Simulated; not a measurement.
Crystal: NaBi.

```xyz
2
Lattice="3.4052 0.0000 0.0000 0.0000 3.4052 0.0000 0.0000 0.0000 4.8671" Properties=species:S:1:pos:R:3 pbc="T T T"
Bi    0.0000    0.0000    0.0000
Na    1.7026    1.7026    2.4336
```

The cell is a database's computed one.

| Property | Result |
| --- | --- |
| Program | unnamed code |
| Task | single point |
| Functional | PBE |
| Potentials or basis | built-in PAW |
| Cutoff | 420 eV (not typed: the program's choice for these potentials) |
| k mesh | 8 × 8 × 6 |
| Occupations | fermi-dirac, width 0.05 eV |
| Spin | no spin polarisation |

On this cell: pressure 0.8 GPa; largest force under 0.003 eV/Å; band gap on the k mesh none (metal or under the smearing width).

The same run follows on a disturbed copy (atoms moved at random, drawn with an rms of 0.05 Å):

```
CELL_PARAMETERS angstrom
3.40520 0.00000 0.00000
0.00000 3.40520 0.00000
0.00000 0.00000 4.86714
ATOMIC_POSITIONS crystal
Bi 0.01001 0.00366 0.99654
Na 0.50623 0.50353 0.50396
```

Task: What does the disturbed cell give?

Result: The energy (extrapolated to zero smearing) moves by +0.7 meV/atom; pressure 0.9 GPa; largest force 0.073 eV/Å; band gap on the k mesh none (metal or under the smearing width).

Forces on the atoms (eV/Å):
```
Bi  -0.011  0.000  0.072
Na   0.011  0.000 -0.072
```

Stress tensor (GPa, compression positive):
```
 0.99  0.00 -0.01
 0.00  0.99  0.00
-0.01  0.00  0.61
```

Caveats: spin-orbit coupling is left out, which moves the levels of the heavy elements.

Of two timed runs behind this (PBE single point; inputs of 2 atoms), the shorter needed 2.8 s of wall time and the longer 14 s, on one thread of Intel Xeon at 2.3 GHz. Launch command: `dft run input.yaml --threads 1 --pin off --max-ram 3584MiB --backend cpu --events-out ev --progress --plain --runs-dir out`. The hosts were shared with other jobs. The program was a development build.
